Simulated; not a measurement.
# Ba₂YReO₆, a database entry at a rescaled volume

```xyz
10
Lattice="0.0000 4.1185 4.1185 4.1185 0.0000 4.1185 4.1185 4.1185 0.0000" Properties=species:S:1:pos:R:3 pbc="T T T"
Ba    2.0593    2.0593    2.0593
Ba    6.1778    6.1778    6.1778
Y     4.1185    4.1185    4.1185
O     2.0593    4.1185    4.1185
O     4.1185    2.0593    4.1185
O     6.1778    4.1185    4.1185
O     4.1185    6.1778    4.1185
O     4.1185    4.1185    2.0593
O     4.1185    4.1185    6.1778
Re    0.0000    0.0000    0.0000
```

Level: PBE, no spin polarisation; 420 eV; 7×7×7 Γ-centred mesh; fermi-dirac occupations (width 0.1 eV); the program, fixed geometry.

Q: Metal or insulator?

A: It is a metal, with about 5.3 states/eV a cell as the mean within 0.25 eV of the Fermi level, mostly Re d (64 %) and O p (28 %).

Q: What does the stress say?

A: The pressure is 9.9 GPa (compression positive), so with the atoms held at these fractions the cell would first expand; the forces are large, so a full relaxation may end otherwise.

Q: Give the Bader charges.

A: Bader charges in e: Ba +1.53, Y +2.08, Re +2.23, O -1.23. In the mean Re gives up most and O takes most.

Q: Which atom feels the largest force, and which way?

A: The largest is on O9 (and as large on other atoms): 4.62 eV/Å, components (0.00, 0.00, 4.62). It makes 180° with the line to a nearest neighbour, Y3 at 2.06 Å, pointing away from it.

Q: What is the formation energy?

A: -2.44 eV an atom against the elements' usual phases (free molecules for gases, crystals otherwise, with no correction for O₂ or N₂), so it is bound against them; other compounds may still compete. Relaxing would lower it.

Q: Describe some of the short contacts.

A: Y–O at 2.06 Å: least valence density 0.66 e/Å³ and ELF 0.17 there. O–Re at 2.06 Å: least valence density 0.77 e/Å³ and ELF 0.27 there. Ba–O at 2.91 Å: least valence density 0.15 e/Å³ and ELF 0.08 there. Both are smooth PAW fields, read partly inside the augmentation spheres.

Origin: a database entry at a rescaled volume. Caveats: many states at the Fermi level without spin polarisation, so a magnetic state may lie lower; the Fermi level lies in a narrow band between gaps, which spin or distortion may split; correlation that this level lacks may open a gap in such a compound; forces this large suggest misplaced atoms in the database entry; atoms or cell far from equilibrium.

Run time: the run behind this (10 atoms in its input) took 73 s (wall time) on one thread (processor not recorded). The program was a development build.
